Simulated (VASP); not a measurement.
A run of VASP 6.6.1 is set up as follows.

The input INCAR:

```
SYSTEM = SiRu
PREC     = Accurate       ! precision mode
ENCUT    = 520            ! plane-wave cutoff, eV
EDIFF    = 1E-7           ! SCF threshold, eV
ISMEAR   = 0              ! smearing method
SIGMA    = 0.1            ! smearing width, eV
LREAL    = .FALSE.        ! projectors in reciprocal space
LASPH    = .TRUE.         ! aspherical terms in the spheres
NELM     = 100            ! most SCF steps
ALGO     = Normal         ! electronic algorithm
ISIF     = 2              ! what is computed and relaxed
LWAVE    = .FALSE.        ! write WAVECAR
LCHARG   = .FALSE.        ! write CHGCAR
GGA      = PS             ! functional
NBANDS   = 16             ! bands
```

KPOINTS

```
Automatic mesh
0
G
  6 6 6
  0 0 0
```

The input POSCAR:

```
SiRu
1.0
    2.9161240700      0.0000000000      0.0000000000
    0.0000000000      2.9161240700      0.0000000000
    0.0000000000      0.0000000000      2.9161240700
Si Ru
1 1
Direct
    0.5000000000      0.5000000000      0.5000000000
    0.0000000000      0.0000000000      0.0000000000
```

Potentials or basis: VASP PAW PBE potentials, release 64 (Si, Ru_pv).

The run is started by

```bash
$ cat potpaw_PBE.64/Si/POTCAR potpaw_PBE.64/Ru_pv/POTCAR > POTCAR
$ mpirun -np 1 vasp_std > vasp.out
```

Task: What does it give for the pressure?

Result: -1.0 GPa.

Task: Predict the band gap on the k mesh.

Result: None (metal or under the smearing width).

Caveat: the PAW data sets were made with another functional, which shifts forces and pressure a little.

Time and hardware: the PBEsol single point behind this (2 atoms in its input) needed 3.5 s of wall time on one MPI rank of Intel Xeon 6975P-C (Granite Rapids). The host was shared with other jobs.
